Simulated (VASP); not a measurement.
Here is a VASP 6.6.1 calculation.

The input INCAR:

```
ALGO = Fast
EDIFF = 1E-7
ENCUT = 520
GGA = PS
ISIF = 2
ISMEAR = 0
LASPH = T
LCHARG = F
LREAL = F
LWAVE = F
NBANDS = 36
NELM = 100
PREC = Accurate
SIGMA = 0.1
```

KPOINTS

```
k-points
0
Gamma
  6 4 4
```

POSCAR

```
InHO2
1.0
    3.2700000000      0.0000000000      0.0000000000
    0.0000000000      4.5600000000      0.0000000000
    0.0000000000      0.0000000000      5.2600000000
In H O
2 2 4
Direct
    0.0000000000      0.7356200000      0.0000000000
    0.5000000000      0.2643800000      0.5000000000
    0.0000000000      0.7870000000      0.4800000000
    0.5000000000      0.2130000000      0.9800000000
    0.0000000000      0.9820000000      0.3640000000
    0.5000000000      0.0180000000      0.8640000000
    0.0000000000      0.5220000000      0.6380000000
    0.5000000000      0.4780000000      0.1380000000
```

Potentials or basis: VASP PAW PBE potentials, release 64 (In_d, H, O).

The run is started by

```console
$ cat potpaw_PBE.64/In_d/POTCAR potpaw_PBE.64/H/POTCAR potpaw_PBE.64/O/POTCAR > POTCAR
$ mpirun -np 1 vasp_std > vasp.out
```

What does it give for the largest force?

0.488 eV/Å.

What does it give for the band gap on the k mesh?

2.07 eV, direct.

Predict the pressure.

2.3 GPa.

Stress tensor (GPa, compression positive):
```
3.75 0.00 0.00
0.00 0.68 0.00
0.00 0.00 2.55
```

Caveat: the PAW data sets were made with another functional, which shifts forces and pressure a little; spin-orbit coupling is left out, which moves the levels of the heavy elements. As with any semilocal functional, this PBEsol gap is likely too small.

The PBEsol single point behind this (8 atoms in its input) took 86 s (wall time) on one MPI rank of Intel Xeon Platinum 8488C (Sapphire Rapids). The host was shared, so the time is rough.
